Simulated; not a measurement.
TlF, DFT, LDA, all-electron PAW with datasets made for the crystal, scalar-relativistic, run on 1 thread of AMD EPYC 9R45 96-Core Processor (Zen 5) on a shared host.

The geometry is COD entry 1520825, unchecked; take it as a test cell. The listed cell was then made from it by scaling, straining or moving an atom.

Command: `dft run input.yaml --threads 1 --pin off --max-ram 4096MiB --backend cpu --events-out ev --progress --plain --runs-dir out`

```yaml
crystal:
  lattice:
    - [3.8078825844, 0.0, 0.0]
    - [0.0, 3.8078825844, 0.0]
    - [0.0, 0.0, 6.1636716454]
  atoms:
    - { symbol: Tl, position: [0.5, 0.0, 0.2539] }
    - { symbol: Tl, position: [0.0, 0.5, 0.7461] }
    - { symbol: F, position: [0.5, 0.0, 0.8574] }
    - { symbol: F, position: [0.0, 0.5, 0.1426] }
kpoints:
  mp_grid: { grid: [7, 7, 5] }
scf:
  occupations: { method: fermi_dirac, width: 0.03 }
hamiltonian:
  xc: lda
  pseudopotentials: { kind: all_electron, datasets: crystal }
output:
  forces: true
  stress: true
  eigenvalues: true
  efg: { contact_densities: true }
```

Task: How large is the problem that the program sets up?

Result: 30 irreducible k-points, 977 plane waves at Γ, 24 bands.

Task: Estimate the wall time and the peak memory.

Result: 4.5 s of wall time for 10 SCF iterations, with a peak of 0.65 GiB. Times on shared machines scatter by tens of per cent.
